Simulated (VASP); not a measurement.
Write the native input for VASP 6.6.1 that does the following.

```
Task                   : single point
Functional             : PBEsol
Potentials or basis    : VASP PAW PBE potentials, release 64 (Zr_sv, S)
Cutoff                 : 520 eV
k mesh                 : 12 × 12 × 12
Occupations            : gaussian, width 0.1 eV
Spin                   : no spin polarisation
Dipole correction      : no
Further INCAR settings : ALGO = Fast; EDIFF = 1e-06; NBANDS = 16
```

The structure of ZrS lies in POSCAR:

```
ZrS
1.0
    3.7010904525      0.0000000000      0.0000000000
   -1.8505452262      3.2052383535      0.0000000000
    1.8505452262      1.0684127845      2.9362517724
Zr S
1 1
Direct
    0.0000000000      0.0000000000      0.0000000000
    0.0000000000      0.5000000000      0.5000000000
```

The input as run:

INCAR

```
ALGO = Fast ; EDIFF = 1E-6
ENCUT = 520 ; GGA = PS
ISIF = 2 ; ISMEAR = 0
LASPH = T ; LCHARG = T
LELF = T ; LREAL = F
LVHAR = T ; LWAVE = F
NBANDS = 16 ; NELM = 100
PREC = Accurate ; SIGMA = 0.1
```

KPOINTS

```
k-points
0
Gamma
  12 12 12
```

Potentials or basis: VASP PAW PBE potentials, release 64 (Zr_sv, S).

Run with:

```sh
$ cat potpaw_PBE.64/Zr_sv/POTCAR potpaw_PBE.64/S/POTCAR > POTCAR
$ mpirun -np 1 vasp_std > vasp.out
```

It gave:

| Item | Value |
| --- | --- |
| Pressure | -1.4 GPa |
| Band gap on the k mesh | none (metal or under the smearing width) |

Caveat: the PAW data sets were made with another functional, which shifts forces and pressure a little.

Wall time 93 s on 1 thread of Intel(R) Xeon(R) Platinum 8559C (Emerald Rapids), with other jobs on the host, peak memory 0.23 GiB.
